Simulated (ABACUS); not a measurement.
The system is NdSb.

```
Nd Sb
1.0
     0.00000    3.16900    3.16900
     3.16900    0.00000    3.16900
     3.16900    3.16900    0.00000
Nd Sb
1 1
Direct
  0.00000 0.00000 0.00000
  0.50000 0.50000 0.50000
```

| Item | Value |
| --- | --- |
| Program | ABACUS 3.10.1 |
| Task | single point |
| Functional | PBE |
| Potentials or basis | PseudoDojo NC SR 0.4.1 PBE standard, lanthanides 3+ (f in core) |
| Cutoff | 1102 eV |
| Density cutoff | 4408 eV |
| Basis | plane waves |
| k mesh | 7 × 7 × 7 |
| Occupations | fermi-dirac, width 0.05 eV |
| Spin | collinear spin, ferromagnetic start |
| Starting moments | [1.0, 1.0] μB |

On this cell: largest force zero by symmetry; net moment 0.00 μB per cell; band gap on the k mesh none (metal or under the smearing width).

The same run follows on a disturbed copy (atoms moved at random, drawn with an rms of 0.05 Å):

```
Nd Sb
1.0
     0.00000    3.16900    3.16900
     3.16900    0.00000    3.16900
     3.16900    3.16900    0.00000
Nd Sb
1 1
Direct
  0.98957 0.99864 0.01109
  0.50657 0.50802 0.49630
```

Q: What changes?

A: The energy (extrapolated to zero smearing) moves by +8.8 meV/atom; largest force 0.410 eV/Å; net moment 0.00 μB per cell; band gap on the k mesh none (metal or under the smearing width).

Forces in eV/Å, atoms in the order of the input:
```
Nd  -0.082  0.033  0.401
Sb   0.082 -0.033 -0.401
```

Caveats: the magnetic or orbital state may not be the lowest; all typed moments are zero, and the program then starts from 1 μB on every atom; spin-orbit coupling is left out, which moves the levels of the heavy elements; the 4f electrons are frozen in the core as for a trivalent ion, so they carry no moment and show no levels.

Run times: of two timed runs behind this (PBE single point; inputs of 2 atoms), the shorter needed 36 s of wall time and the longer 5.5 min, on 4 MPI ranks of Intel Xeon Platinum 8259CL (Skylake/Cascade Lake). Launch command: `OMP_NUM_THREADS=1 mpirun -np 4 abacus > log`. The hosts were shared with other jobs, which can slow a run.
